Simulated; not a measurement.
**LaAl2Ge2 (P-3m1): equation of state**

An exercise on one series of results from a longer session: the logs are not shown, and one member is left open.

Computed with an electronic-structure code (DFT PBE, scalar-relativistic, plane waves, PAW, unless a step's input says otherwise).

1 further run of the same task is left out (it didn't finish).

## The system as given

The structure is trigonal, space group P-3m1 (No. 164). Conventional cell: a = 4.322 Å, b = 4.322 Å, c = 7.041 Å, α = 90.00°, β = 90.00°, γ = 120.00°. Around La (site symmetry -3m) lie 6 Ge at 3.14 Å and 6 Al at 3.57 Å. Al (site symmetry 3m) has 4 Ge at 2.58 to 2.59 Å as nearest neighbours. Ge (site symmetry 3m) is surrounded by 4 Al at 2.58 to 2.59 Å.

Coordinates:

```xyz
5
Lattice="4.3224 0.0000 0.0000 -2.1612 3.7433 0.0000 0.0000 0.0000 7.0415" Properties=species:S:1:pos:R:3 pbc="T T T"
La    0.0000    0.0000    0.0000
Al    0.0000    2.4955    4.4939
Al    2.1612    1.2478    2.5476
Ge    0.0000    2.4955    1.9017
Ge    2.1612    1.2478    5.1398
```

An earlier run at PBE left this cell at 22.787 Å³/atom and -0.01 GPa (8×8×4 mesh).

Volume factors to run: 0.980, 1.020, 0.960, 1.040, 1.070, 1.100, 0.945.

Set-up of the first run:

The input, input.yaml:

```yaml
crystal:
  lattice:
    - [4.2934068442, 0.0, 0.0]
    - [-2.1467034221, 3.7181993958, 0.0]
    - [0.0, 0.0, 6.9942275156]
  atoms:
    - { symbol: La, position: [0.0, 0.0, 0.0] }
    - { symbol: Al, position: [0.3333333333, 0.6666666667, 0.6382024209] }
    - { symbol: Al, position: [0.6666666667, 0.3333333333, 0.3617975791] }
    - { symbol: Ge, position: [0.3333333333, 0.6666666667, 0.2700736064] }
    - { symbol: Ge, position: [0.6666666667, 0.3333333333, 0.7299263936] }
basis:
  ecutwfc: 420
  ecutrho_ratio: 4
kpoints:
  mp_grid: { grid: [8, 8, 4] }
hamiltonian:
  xc: pbe
scf:
  occupations: { method: gaussian, width: 0.05 }
output:
  forces: true
  stress: true
  eigenvalues: true
relax:
  f_tol: 0.01
  max_steps: 40
  cell: { stress_tol: 0.1, fix: [volume] }
```

The run is started by

```sh
> dft run input.yaml --threads 4 --pin off --max-ram 8192MiB --backend cpu --events-out ev --progress --plain --runs-dir out
```

Among the steps run: Volume × 0.980; Volume × 1.020; Scaling the volume by 0.960; Scaling the volume by 1.040; Volume × 1.070; Volume × 1.100; Volume × 0.945.

One of the session's tables, all rows but one given; the rest of the session is left out.

It belongs to the step «Energy and pressure against volume». 

| volume (Å³/atom) | energy (meV/atom) | pressure (GPa) |
| --- | --- | --- |
| 21.533 | 15.97 | 4.32 |
| 21.875 | 8.21 | 3.00 |
| 22.331 | 1.97 | 1.42 |
| 22.787 | 0.00 | -0.01 |
| 23.242 | 1.90 | -1.29 |
| 23.698 | ? | ? |
| 24.382 | 20.99 | -3.90 |
| 25.065 | 39.99 | -5.07 |

Estimate the missing values for volume (Å³/atom) = 23.698.

Worked estimate for «energy (meV/atom)». A straight line through the neighbours (23.242, 1.90) and (24.382, 20.99) gives 1.90 + (20.99 − 1.90) × (23.698 − 23.242) / (24.382 − 23.242) = 9.54; a parabola fitted to 4 rows on both sides gives 7.55.

**Answer.** energy (meV/atom): 7.26; pressure (GPa): -2.44. In «energy (meV/atom)» the line misses by +2.28 and the parabola by +0.29.

Wall times with 5 atoms in the input, where recorded: PBE fixed-volume relaxation (7 runs), 30 to 44 s each; PBE single point, 72 s. They ran on 4 threads of Intel Xeon at 2.5 GHz (Skylake/Cascade Lake). The times give a sense of scale, and aren't a controlled comparison. The hosts were shared with other jobs. The program was a development build.
